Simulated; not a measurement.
**KMnF3 (Pm-3m): a single-point run**

Aim: a sound single-point run of KMnF3 (Pm-3m). The structure is shown as the input types it.

Program: an electronic-structure code. Level of theory: DFT r2SCAN, scalar-relativistic, plane waves, PAW. These are calculated values, not measurements.

## Step 1: Starting point

Symmetry: Pm-3m, No. 221, cubic system. The conventional cell has a = 4.186 Å, b = 4.186 Å, c = 4.186 Å, α = 90.00°, β = 90.00°, γ = 90.00°. K (site symmetry m-3m) is surrounded by 12 F at 2.96 Å. Around Mn (site symmetry m-3m) lie 6 F at 2.09 Å. F (site symmetry 4/mmm) has 2 Mn at 2.09 Å and 4 K at 2.96 Å in its first shell of neighbours.

As a file:

```cif
data_structure
_symmetry_space_group_name_H-M 'P 1'
_symmetry_Int_Tables_number 1
_cell_length_a 4.1863
_cell_length_b 4.1863
_cell_length_c 4.1863
_cell_angle_alpha 90.000
_cell_angle_beta 90.000
_cell_angle_gamma 90.000
_cell_volume 73.37
loop_
_atom_site_label
_atom_site_type_symbol
_atom_site_fract_x
_atom_site_fract_y
_atom_site_fract_z
_atom_site_occupancy
K1 K 0.50000 0.50000 0.50000 1
Mn1 Mn 0.00000 0.00000 0.00000 1
F1 F 0.50000 0.00000 0.00000 1
F2 F 0.00000 0.50000 0.00000 1
F3 F 0.00000 0.00000 0.50000 1
```

## Step 2: Running it

Contents of input.yaml:

```yaml
crystal:
  lattice:
    - [4.1863346832, 0.0, 0.0]
    - [0.0, 4.1863346832, 0.0]
    - [0.0, 0.0, 4.1863346832]
  atoms:
    - { symbol: K, position: [0.5, 0.5, 0.5] }
    - { symbol: Mn, position: [0.0, 0.0, 0.0], spin: 5.0 }
    - { symbol: F, position: [0.5, 0.0, 0.0] }
    - { symbol: F, position: [0.0, 0.5, 0.0] }
    - { symbol: F, position: [0.0, 0.0, 0.5] }
basis:
  ecutwfc: 500
  ecutrho_ratio: 4
kpoints:
  mp_grid: { grid: [6, 6, 6] }
hamiltonian:
  xc: r2scan
scf:
  occupations: { method: gaussian, width: 2.0 }
  max_iter: 60
output:
  forces: true
  stress: true
magnetization:
  spin_polarized: true
```

The run is started by

```bash
$ dft run input.yaml --threads 4 --pin off --max-ram 7168MiB --backend cpu --events-out ev --progress --plain --runs-dir out
```

What happens when this is run?

The run converged and reported no error, with warnings (stability check not made). That alone doesn't make the input a sound one.

The suspect setting: scf.occupations.width is 2.0. A smearing this wide moves electrons out of filled levels into empty ones.

Run again and compare: set scf.occupations.width to 0.05.

Of two timed runs behind this (inputs of 5 atoms), the shorter needed 6.6 s of wall time and the longer 7.1 s, on 4 threads of Arm Neoverse V2. For example: r2SCAN single point, 6.6 s. The hosts were shared with other jobs. The program was a development build.
